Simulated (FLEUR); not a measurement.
Input of a FLEUR MaX-R8.1 (later development tree) run:

Contents of inp.xml:

```xml
<?xml version="1.0" encoding="UTF-8" standalone="no"?>
<fleurInput fleurInputVersion="0.39">
   <comment>
      LuN                                                                                                 
   </comment>
   <calculationSetup>
      <cutoffs Kmax="4.65" Gmax="14.4" GmaxXC="14.4" numbands="0"/>
      <scfLoop itmax="60" minDistance="0.00001" maxIterBroyd="15" imix="Anderson" alpha="0.05" precondParam="0.0" spinf="2.0" sdNocoIR="T"/>
      <coreElectrons ctail="T" frcor="F" kcrel="0" coretail_lmax="0"/>
      <xcFunctional name="pbe" relativisticCorrections="F"/>
      <magnetism jspins="1"/>
      <soc l_soc="F" theta="0.0" phi="0.0" spav="F"/>
      <expertModes spex="0" secvar="F"/>
      <geometryOptimization l_f="T" forcealpha="1.0" forcemix="BFGS" epsdisp="0.0005" epsforce="0.0002"/>
      <ldaU l_linMix="F" mixParam="0.05" spinf="1.0"/>
   </calculationSetup>
   <cell>
      <bzIntegration valenceElectrons="30.0" mode="hist" fermiSmearingEnergy="0.00183747">
         <kPointListSelection listName="default-1"/>
         <!-- k-points included here -->
         <xi:include xmlns:xi="http://www.w3.org/2001/XInclude" href="kpts.xml"> </xi:include>
      </bzIntegration>
      <!-- symmetry operations included here -->
      <xi:include xmlns:xi="http://www.w3.org/2001/XInclude" href="sym.xml"> </xi:include>
      <bulkLattice scale="1.0">
         <bravaisMatrix>
            <row-1>    0.0000000000000000     4.5032173549217998     4.5032173549217998</row-1>
            <row-2>    4.5032173549217998     0.0000000000000000     4.5032173549217998</row-2>
            <row-3>    4.5032173549217998     4.5032173549217998     0.0000000000000000</row-3>
         </bravaisMatrix>
      </bulkLattice>
   </cell>
   <atomSpecies>
      <species name="Lutetium (Lu)" element="Lu" atomicNumber="71">
         <mtSphere radius="2.5" gridPoints="823" logIncrement="0.016"/>
         <atomicCutoffs lmax="10" lnonsphr="10"/>
         <electronConfig flipSpins="F">
            <coreConfig>(1s1/2) (2s1/2) (2p1/2) (2p3/2) (3s1/2) (3p1/2) (3p3/2) (4s1/2) (3d3/2) (3d5/2) (4p1/2) (4p3/2) (4d3/2) (4d5/2)</coreConfig>
            <valenceConfig>(5s1/2) (5p1/2) (5p3/2) (6s1/2) (4f5/2) (4f7/2) (5d3/2) (5d5/2)</valenceConfig>
            <stateOccupation state="(5d3/2)" spinUp="0.200000" spinDown="0.200000"/>
            <stateOccupation state="(5d5/2)" spinUp="0.300000" spinDown="0.300000"/>
         </electronConfig>
         <energyParameters s="6" p="6" d="5" f="4"/>
         <lo type="SCLO" l="0" n="5" eDeriv="0"/>
         <lo type="SCLO" l="1" n="5" eDeriv="0"/>
         <lo type="SCLO" l="2" n="5" eDeriv="2"/>
         <lo type="SCLO" l="3" n="4" eDeriv="2"/>
      </species>
      <species name="Nitrogen (N)" element="N" atomicNumber="7">
         <mtSphere radius="1.55" gridPoints="509" logIncrement="0.021"/>
         <atomicCutoffs lmax="8" lnonsphr="8"/>
         <electronConfig flipSpins="F">
            <coreConfig>(1s1/2)</coreConfig>
            <valenceConfig>(2s1/2) (2p1/2) (2p3/2)</valenceConfig>
            <stateOccupation state="(2p1/2)" spinUp="0.500000" spinDown="0.500000"/>
            <stateOccupation state="(2p3/2)" spinUp="1.000000" spinDown="1.000000"/>
         </electronConfig>
         <energyParameters s="2" p="2" d="3" f="4"/>
         <lo type="SCLO" l="0" n="2" eDeriv="2"/>
         <lo type="SCLO" l="1" n="2" eDeriv="2"/>
         <lo type="SCLO" l="2" n="3" eDeriv="2"/>
      </species>
   </atomSpecies>
   <atomGroups>
      <atomGroup species="Lutetium (Lu)">
         <relPos label="                   1">-.0113150000 -.0071660000 .0065810000</relPos>
         <force calculate="T" relaxXYZ="TTT"/>
      </atomGroup>
      <atomGroup species="Nitrogen (N)">
         <relPos label="                   2">-.4936200000 -.4906420000 .4864210000</relPos>
         <force calculate="T" relaxXYZ="TTT"/>
      </atomGroup>
   </atomGroups>
   <output dos="F" band="F" slice="F">
      <checks vchk="F" cdinf="F"/>
      <bandDOS minEnergy="-.5*Htr" maxEnergy="0.5*Htr" sigma="0.015" storeEVData="T"/>
      <vacuumDOS vacdos="F" integ="F" star="F" nstars="0" locx1="0.0" locy1="0.0" locx2="0.0" locy2="0.0" nstm="0" tworkf="0.0"/>
      <unfoldingBand unfoldBand="F" supercellX="1" supercellY="1" supercellZ="1"/>
      <plotting iplot="0" polar="F">
         <plot TwoD="T" vec1="  1.0  0.0  0.0" vec2="  0.0  1.0  0.0" vec3="  0.0  0.0  1.0" zero="  0.0  0.0  0.0" file="plot"/>
      </plotting>
      <chargeDensitySlicing numkpt="0" minEigenval="0.0" maxEigenval="0.0" nnne="0" pallst="F"/>
      <specialOutput eonly="F"/>
      <moessbauerParams electricFieldGradient="T" isomerShift="T" coreHyperfine="T" valenceHyperfine="T"/>
      <magneticCircularDichroism mcd="F" energyLo="-10.0" energyUp="0.0"/>
   </output>
  <!-- We include the file relax.xml here to enable relaxations (see documentation) -->
  <xi:include xmlns:xi="http://www.w3.org/2001/XInclude" href="relax.xml"> <xi:fallback/> </xi:include>
</fleurInput>
```

File crystal.txt:

```
LuN
&input cartesian=F /
0.0000000000  2.3830000000  2.3830000000
2.3830000000  0.0000000000  2.3830000000
2.3830000000  2.3830000000  0.0000000000
1.8897261246
1.0 1.0 1.0

2
71 -0.0113150000  -0.0071660000  0.0065810000
7 0.5063800000  0.5093580000  0.4864210000

&kpt div1=10 div2=10 div3=10 gamma=T /
```

Potentials or basis: all-electron, FLAPW.

The run is started by

```console
$ inpgen -f crystal.txt -profile fastHighL
$ # inp.xml edited to the form shown
$ fleur_MPI
```

What does it give for the largest force?

0.209 eV/Å.

Predict the band gap on the k mesh.

none (metal or under the smearing width).

Forces on the atoms (eV/Å):
```
Lu  -0.018 -0.013  0.208
N    0.018  0.012 -0.206
```

Spin-orbit coupling is left out, which matters for the levels of Lu.

Time and hardware: the PBE single point behind this (2 atoms in its input) took 20 min of wall time on one thread of Intel Xeon 6975P-C (Granite Rapids). Launch command: `inpgen -f crystal.txt -profile fastHighL; fleur_MPI`. The host was shared with other jobs, which can slow a run.
